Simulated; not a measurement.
## Does LiAlO2 in R-3m form from Al2O3 and Li2O?

Plane-wave DFT with scalar-relativistic PAW potentials, cutoff 500 eV, Γ-centred meshes chosen by cell and gap, Gaussian smearing with energies taken to zero width. Every cell was relaxed (cell and atoms) in a run of its own, within the symmetry of its start. Functional: r2SCAN.

The ternary relaxed to R-3m, 4 atoms in the computed cell, a = 2.797 Å, c = 14.162 Å; sites (symmetry × multiplicity) Li -3m × 3, Al -3m × 3, O 3m × 6.

Total energies hold large constants for each element; a whole number of eV per atom of each element is taken off below, which cancels in a balanced reaction.

```csv
compound,lowest structure computed,structures tried,V (Å³/atom),gap on mesh (eV),"E (eV per formula unit, common shift removed)"
LiAlO2,R-3m,1,7.99,7.48,-12.3831
Al2O3,R-3c,3,8.50,7.14,-17.3133
Li2O,Fm-3m,1,7.97,5.77,-6.1969
```

Problem. Balance the reaction and work out its energy at 0 K.

Solution. The balance is 1/2 Al2O3 + 1/2 Li2O → LiAlO2. ΔE = -0.628 eV per formula unit, -157 meV/atom, and the volume changes by -3.7 %. The ternary lies below these binaries, so it can form from them; whether it is stable also hangs on other ternaries and on other oxidation states, which this balance leaves out. Against the elements it is bound by 2.97 eV/atom, 19 times the size of this reaction energy: most of the binding is already in the binaries, and stability is decided by the small rest. A lower form of a binary that wasn't tried would raise the value, and a lower form of the ternary would lower it.

An odd mesh misses points on the zone edge, so a gap read on it can be too wide.

Cost: 5 timed runs behind this needed 4.1 to 50 s of wall time each (median 24 s), on 1 to 2 threads of various Arm Neoverse and Intel Xeon processors (where recorded). Launch command of the longest: `dft run input.yaml --threads 1 --pin off --max-ram 2560MiB --backend cpu --events-out ev --progress --plain --runs-dir out`. Some hosts were shared, so the times are rough. The program was a development build.
